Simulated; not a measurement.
# NMR crystallography of ZrO2 with Sc replacing Zr: given against relaxed positions

Start: a supercell of ZrO2 (fluorite type, Fm-3m) built from a computed structure from the Materials Project (it need not be an observed phase), with all atoms left at the host's positions.

Space group Fm-3m (No. 225); a = 10.1803 Å.

```csv
site,Wyckoff,site symmetry,x,y,z
Sc,4a,m-3m,0.0000,0.0000,0.0000
Zr2,24d,m.mm,0.2500,0.2500,0.0000
Zr8,4b,m-3m,0.5000,0.5000,0.5000
O9,32f,.3m,0.1250,0.1250,0.1250
O12,32f,.3m,0.6250,0.3750,0.3750
```

One atom of each set is listed; the run and its k-mesh use a cell of 24 atoms with edges of 7.20, 7.20, 7.20 Å.

The numbers come from a DFT calculation (PBE, plane waves and PAW, scalar-relativistic, 420 eV cutoff, Γ-centred 3×3×3 k-points, Fermi–Dirac smearing 0.01 eV, cell charge -1).

The largest force at the start is 0.50 eV/Å. Relaxing the ions at fixed cell moves them by 0.028 Å at most (atom 20, O) and 0.019 Å rms. End positions:

Sc (0.0000, 0.0000, 0.0000)
Zr2 (0.2500, 0.2500, 0.0000)
Zr8 (0.5000, 0.5000, 0.5000)
O9 (0.1266, 0.1266, 0.1266)
O12 (0.6241, 0.3759, 0.3759)

```
site  moved (Å)              first shell before               first shell after  V_zz before (10²¹ V/m²)  η before
  Sc      0.000                   8 O at 2.20 Å                   8 O at 2.23 Å                     0.00         –
 Zr2      0.000                   8 O at 2.20 Å              8 O at 2.19–2.21 Å                    -1.40      0.91
  O9      0.028  1 Sc at 2.20 Å, 3 Zr at 2.20 Å  3 Zr at 2.19 Å, 1 Sc at 2.23 Å                    -0.52      0.00
 O12      0.016                  4 Zr at 2.20 Å             4 Zr at 2.19–2.21 Å                   -0.019      0.00
```

**Question.** What are V_zz and η after the relaxation?

**Answer.** 

```
site  V_zz after  η after  change of V_zz
  Sc        0.00        –            0.00
 Zr2        1.58     0.67               –
  O9       -0.26     0.00           +0.26
 O12       -0.32     0.00           -0.30
```

The largest change of V_zz along a kept axis is on O12, from -0.019 to -0.32. In per cent, |V_zz| changes by -50 on O (all sites that start above 0.5, bar those whose gradient vanishes or changes sign or whose main axis turns by over 40°). On Zr2 the largest principal value lies along another axis in the second run, so the two V_zz can't be compared directly. Other sites without a gradient aren't listed.

The defect repeats with the cell of 24 atoms, so it feels its images: sites between two images don't show the values beside a lone defect, and zeros or small values of η there can come from the images' arrangement. This high-symmetry form of ZrO2 is unstable when cold, to shifts of the oxygen columns, towards the tetragonal form. The symmetry of the cell holds that distortion back, wholly or in part, and it would change the field gradients, the more the larger the distortion. A uniform background compensates the cell's charge. Without spin–orbit coupling (the program notes it for Zr) the gradients can shift by some per cent, and by up to a factor of two, as the program warns.
Before: The neighbours have not yet relaxed around the defect (largest force 0.50 eV/Å), so a real crystal will differ.
After: The relaxation keeps the site symmetry m-3m of the start, so the impurity can't leave its site; a start off the site could end lower.

Time and hardware: of two timed runs behind this (inputs of 24 atoms), the shorter took 16 s of wall time and the longer 26 s, on one thread of Arm Neoverse V2. Launch command: `dft run input.yaml --threads 1 --pin off --max-ram 2560MiB --backend cpu --events-out ev --progress --plain --runs-dir out`. The machines were shared with other jobs. The program was a development build.
